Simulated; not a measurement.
# CsAuF4: one candidate structure, part 2 of 2

Aim: relax CsAuF4 from this start, structure listed in a database for this formula (Immm, No. 71), and see where it ends.

DFT PBE, scalar-relativistic, plane waves, PAW.

## 4. Changing settings: mp_grid.grid [4, 4, 4], dr2_threshold 1.0e-05, n_extra_bands 32

input.yaml reads:

```yaml
crystal:
  lattice:
    - [-2.916507599, 3.4585684213, 6.3312833139]
    - [2.916507599, -3.4585684213, 6.3312833139]
    - [2.916507599, 3.4585684213, -6.3312833139]
  atoms:
    - { symbol: Cs, position: [0.2182545438, 0.7182545438, 0.5] }
    - { symbol: Cs, position: [0.7817454562, 0.2817454562, 0.5] }
    - { symbol: Au, position: [0.5, 0.5, 0.0] }
    - { symbol: Au, position: [0.0, 0.0, 0.0] }
    - { symbol: F, position: [0.2182262234, 0.5, 0.7182262234] }
    - { symbol: F, position: [0.3457528268, 0.3457528268, 0.0] }
    - { symbol: F, position: [0.6937135499, 0.8887470039, 0.804966546] }
    - { symbol: F, position: [0.9162195421, 0.1112529961, 0.804966546] }
    - { symbol: F, position: [0.7817737766, 0.5, 0.2817737766] }
    - { symbol: F, position: [0.0837804579, 0.8887470039, 0.195033454] }
    - { symbol: F, position: [0.6542471732, 0.6542471732, 0.0] }
    - { symbol: F, position: [0.3062864501, 0.1112529961, 0.195033454] }
basis:
  ecutwfc: 420
kpoints:
  mp_grid: { grid: [4, 4, 4] }
hamiltonian:
  xc: pbe
scf:
  occupations: { method: gaussian, width: 0.02 }
  convergence: { dr2_threshold: 1.0e-05 }
  n_extra_bands: 32
output:
  forces: true
  eigenvalues: true
  stress: true
```

The run is started by

```console
$ dft run input.yaml --threads 1 --pin off --max-ram 2560MiB --backend cpu --events-out ev --progress --plain --runs-dir out
```

The log of the run, cut to the lines that bear on the results:

```text
Warning: scf.convergence.dr2_threshold = 1e-5 eV is looser than this run's default, which is 1e-7 eV or tighter. The error in the forces grows as the threshold's square root, so leave the key out unless less accurate forces are enough
Warning: output.stress: scf.convergence.dr2_threshold = 1e-5 eV is looser than the 1.2e-9 eV advised for a printed stress (1e-10 eV for each atom of the cell: 12). What an SCF threshold leaves in a stress goes as its square root, and in the free energy as the threshold itself, and one [...]
Warning: RAYON_NUM_THREADS=1 ignored (pool sized by the plan → 1); use --threads N
scf.n_extra_bands = 32 over 56 filled bands (N_el = 112.0): the run solves 88 bands
[...]
Pseudopotentials: kind: paw
Pseudopotential: Cs, paw, valence charge 9, recommended cutoff 420 eV (normal), Cs.paw
Pseudopotential: Au, paw, valence charge 19, recommended cutoff 420 eV (normal), Au.paw
Pseudopotential: F, paw, valence charge 7, recommended cutoff 420 eV (normal), F.paw
Functional definition: PBE
[...]
Crystal: 12 atoms, lattice volume = 255.453 Å³
[...]
Space group: Immm (ITA 71), of the structure as read, at distance tolerance 6.3e-5 Å
k-points: 18 of 64
[...]
SCF iter   1: F=—  HF=-44106.466381 eV  |F-HF|=—  |Δ(HF+E_count)|=         —  Δρ=1.66e-3  dr2=3.18e-3  ethr=1.77e-3  ⟨swp⟩=6.1  Hψ=6857  notcnv=0  defer=290
[...]
SCF iter   6: F=-44106.476404 eV  HF=-44106.476405 eV  |F-HF|=6.71e-7  |Δ(HF+E_count)|=   2.72e-6  Δρ=2.18e-5  dr2=8.47e-7  ethr=2.42e-9  ⟨swp⟩=13.9  Hψ=10974  notcnv=0
[...]
SCF converged after 6 iterations
Free energy (F): -44106.476404 eV
[...]
E sigma→0 (E₀):  -44106.476404 eV
Fermi energy:    3.477044 eV
[...]
--- Forces (eV/Å), atoms counted from 1 ---
  atom   1  Cs     0.00000000     0.00000000     0.00419067
  atom   2  Cs     0.00000000     0.00000000    -0.00419067
  atom   3  Au     0.00000000     0.00000000     0.00000000
  atom   4  Au     0.00000000     0.00000000     0.00000000
  atom   5  F      0.00000000     0.00120460     0.00000000
  atom   6  F      0.00000000     0.00000000     0.00316444
  atom   7  F      0.00000000     0.00041365     0.00177946
  atom   8  F      0.00000000     0.00041365    -0.00177946
[...]
--- Stress (GPa, compression-positive) ---
        0.046905       0.000000       0.000000
        0.000000      -0.004383       0.000000
        0.000000       0.000000      -0.013587
  P = ⅓ Tr σ = 0.0096 GPa (0.096 kbar)
--- Band table (eV; the first three rows and the last of 18) ---
[...]
```

Wall time 31 s (1 thread of Arm Neoverse V1, shared host); peak memory 0.69 GiB.

| run | ending | energy change | pressure (GPa) | gap (eV) | force (eV/Å) | cycles | time |
| --- | --- | --- | --- | --- | --- | --- | --- |
| step 3 | converged | 0 | 0.0 | 2.59 | 0.00 | - | 33 min |
| variant | converged | 0.0 meV/atom | 0.0 | 2.59 | 0.00 | 6 | 31 s |

Changing the k-point mesh, convergence setting and band count leaves the energy as it was (0.0 meV/atom).

## 5. Second relaxation, mesh chosen anew

input.yaml reads:

```yaml
crystal:
  lattice:
    - [-2.916507599, 3.4585684213, 6.3312833139]
    - [2.916507599, -3.4585684213, 6.3312833139]
    - [2.916507599, 3.4585684213, -6.3312833139]
  atoms:
    - { symbol: Cs, position: [0.2182545438, 0.7182545438, 0.5] }
    - { symbol: Cs, position: [0.7817454562, 0.2817454562, 0.5] }
    - { symbol: Au, position: [0.5, 0.5, 0.0] }
    - { symbol: Au, position: [0.0, 0.0, 0.0] }
    - { symbol: F, position: [0.2182262234, 0.5, 0.7182262234] }
    - { symbol: F, position: [0.3457528268, 0.3457528268, 0.0] }
    - { symbol: F, position: [0.6937135499, 0.8887470039, 0.804966546] }
    - { symbol: F, position: [0.9162195421, 0.1112529961, 0.804966546] }
    - { symbol: F, position: [0.7817737766, 0.5, 0.2817737766] }
    - { symbol: F, position: [0.0837804579, 0.8887470039, 0.195033454] }
    - { symbol: F, position: [0.6542471732, 0.6542471732, 0.0] }
    - { symbol: F, position: [0.3062864501, 0.1112529961, 0.195033454] }
basis:
  ecutwfc: 420
kpoints:
  mp_grid: { grid: [6, 6, 6] }
hamiltonian:
  xc: pbe
scf:
  occupations: { method: gaussian, width: 0.02 }
output:
  forces: true
  stress: true
  eigenvalues: true
relax:
  adjacent_minimum: "off"
  f_tol: 0.01
  max_steps: 80
  cell: { stress_tol: 0.05 }
```

The run is started by

```console
$ dft run input.yaml --threads 1 --pin off --max-ram 2560MiB --backend cpu --events-out ev --progress --plain --runs-dir out
```

The log of the run, cut to the lines that bear on the results:

```text
Warning: RAYON_NUM_THREADS=1 ignored (pool sized by the plan → 1); use --threads N
[...]
[... 5 set-up lines as earlier in the session ...]
[...]
Crystal: 12 atoms, lattice volume = 255.453 Å³
Basis set: ecut = 420 eV, 4943 PW (Γ), exchange–correlation on 108×108×108 points (8 copies of the dense FFT grid, shifted against one another)
Bands: 68, of which v1, the nominal top of the filled ones, is band 56 counted from 1 (55 counted from 0)
[... 2 set-up lines as earlier in the session ...]
k-points: 46 of 216
[...]
  cell:  # Å, volume = 255.4531 Å³
    - [-2.916507599, 3.4585684213, 6.3312833139]
    - [2.916507599, -3.4585684213, 6.3312833139]
    - [2.916507599, 3.4585684213, -6.3312833139]
  atoms:
    - { symbol: Cs, position: [0.21825454379999998, 0.7182545438, 0.5] }
    - { symbol: Cs, position: [0.7817454561999999, 0.28174545619999997, 0.5] }
    - { symbol: Au, position: [0.4999999999999999, 0.4999999999999999, 0.0] }
    - { symbol: Au, position: [0.0, 0.0, 0.0] }
    - { symbol: F, position: [0.21822622340000003, 0.5, 0.7182262234000001] }
    - { symbol: F, position: [0.34575282679999997, 0.34575282679999997, 0.0] }
    - { symbol: F, position: [0.6937135498999999, 0.8887470039, 0.804966546] }
    - { symbol: F, position: [0.9162195421000001, 0.11125299610000006, 0.8049665460000001] }
    - { symbol: F, position: [0.7817737765999999, 0.4999999999999999, 0.2817737766] }
    - { symbol: F, position: [0.08378045789999994, 0.8887470039, 0.19503345399999994] }
    - { symbol: F, position: [0.6542471731999998, 0.6542471731999998, 0.0] }
    - { symbol: F, position: [0.3062864501, 0.11125299609999997, 0.195033454] }
```

Run time: 2.3 min. Hardware: 1 thread of Arm Neoverse V1, shared host; peak memory 0.88 GiB.

Step by step:

```csv
step,energy from step 1 (eV/cell),largest force component (eV/Å),pressure (GPa),volume (Å³)
1,0.0000,0.0040,0.01,255.45
2,0.0000,0.0040,0.01,255.45
```

Step 1 is the start. Step 2 repeats the geometry before it on a plane-wave basis chosen anew for that cell, so its energy need not be comparable with the rows above.

Lengths and angles in the start's conventional setting:

|  | before | after | change |
| --- | --- | --- | --- |
| a (Å) | 5.833 | 5.833 | 0.0 % |
| b (Å) | 6.917 | 6.917 | 0.0 % |
| c (Å) | 12.663 | 12.663 | 0.0 % |
| volume (Å³/atom) | 21.29 | 21.29 | 0.0 % |
| shortest distance (Å) | 1.949 | 1.949 | 0.0 % |
| space group (0.01 Å) | Immm | Immm | same |

The run keeps the 8 symmetry operations of the start, so it could not have lowered the symmetry.

## 6. Results

This closing draws on all 2 parts. Changes of volume or cell count from the first structure of part 1.

Formation energies count from the elements, computed with the same settings in runs not shown here.

```
                          quantity                                                                       value
               cell (conventional)  a = 5.833 Å, b = 6.917 Å, c = 12.663 Å, α = 90.00°, β = 90.00°, γ = 90.00°
                       space group                                                               Immm (No. 71)
                            volume                                                               21.29 Å³/atom
                   gap on the mesh                                                                     2.59 eV
formation energy from the elements                                                              -1.796 eV/atom
```

What this shows: The space group stayed Immm, and from the first guess the volume went from 18.71 to 21.29 Å³/atom. With -1.80 eV/atom it lies under the elements, which doesn't yet make it stable against other compounds of them. Spin-orbit coupling is left out, which matters for the bands of Au.

The gaps are Kohn-Sham values of a semilocal functional, not quasiparticle or optical gaps. Such gaps usually fall short of the measured ones.
